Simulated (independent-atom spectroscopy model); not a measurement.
**TlGaTe₂: microprobe k-ratios**

Material: TlGaTe₂, density 7.208 g/cm³ (from a cell in the Crystallography Open Database). k-ratios are calculated against notional pure-element standards by Monte Carlo with 8000 tracks; absorption is included, secondary fluorescence is not, and H to Be give no line.

Input settings:

```yaml
task: "epma"
elements: ["Tl", "Ga", "Te"]
counts: [1, 1, 2]
density: 7.208   # g/cm^3
beam_energy: 25.0   # keV
take_off_angle: 40   # deg
```

Beam 25 keV at normal incidence, take-off angle 40°.

```tsv
line	mass share (%)	k-ratio	k / mass fraction	escaping fraction	mean depth (nm)
Tl Mα	38.6	0.322	0.83	0.50	590
Ga Kα	13.2	0.142	1.08	0.93	460
Te Lα	48.2	0.396	0.82	0.65	550
```

Run: 1.1 s of CPU time on 1 thread of Intel(R) Xeon(R) Processor @ 2.60GHz (shared host), peak memory 0.87 GiB. The time includes the standards where they had not yet been cached.
